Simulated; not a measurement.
I:

```
CELL_PARAMETERS angstrom
-1.61746 1.61746 4.26481
1.61746 -1.61746 4.26481
1.61746 1.61746 -4.26481
ATOMIC_POSITIONS crystal
I 0.00000 0.00000 0.00000
```

```yaml
Program: an electronic-structure code
Task: relaxation of cell and atoms
Functional: PBE
Dispersion: D4
Potentials_or_basis: built-in PAW
Cutoff: "420 eV (not typed: the program's choice for these potentials)"
k_mesh: 11 × 11 × 11
Occupations: fermi-dirac, width 0.05 eV
Spin: no spin polarisation
```

At the start: volume 44.63 Å³/atom.

Problem. How do energy, volume and symmetry change on relaxing?

Solution. It ends after 6 steps and the volume is 37.23 Å³/atom (-16.6 %); space group I4/mmm (No. 139, to 0.05 Å).

Step by step:
| step | energy change (eV) | largest force (eV/Å) | volume (Å³) |
| --- | --- | --- | --- |
| 1 | 0.0000 | 0.0000 | 44.63 |
| 2 | -0.0139 | 0.0000 | 42.57 |
| 3 | -0.0312 | 0.0000 | 40.07 |
| 4 | -0.0425 | 0.0000 | 37.97 |
| 5 | -0.0438 | 0.0000 | 37.23 |
| 6 | -0.0433 | 0.0000 | 37.23 |

Final structure:
```yaml
crystal:
  lattice:
    - [-1.59937, 1.59937, 3.63819]
    - [1.59937, -1.59937, 3.63819]
    - [1.59937, 1.59937, -3.63819]
  atoms:
    - { symbol: I, position: [0.00000, 0.00000, 0.00000] }
```

Caveat: the volume moved by over 15 %; the plane-wave basis is chosen anew once the cell has moved, so the energies of steps on either side of that aren't comparable; an odd number of electrons without spin polarisation forces a metal; a magnetic or distorted state may lie lower; pairwise dispersion overbinds metals, which lowers pressure and volume.

Timing: the PBE+D4 cell relaxation behind this took 15 s of wall time on 2 threads of Arm Neoverse V1, with a peak memory of 0.37 GiB. Command: `dft run input.yaml --threads 2 --pin off --max-ram 5632MiB --backend cpu --events-out ev --progress --plain --runs-dir out`. The host was shared with other jobs. The program was a development build.
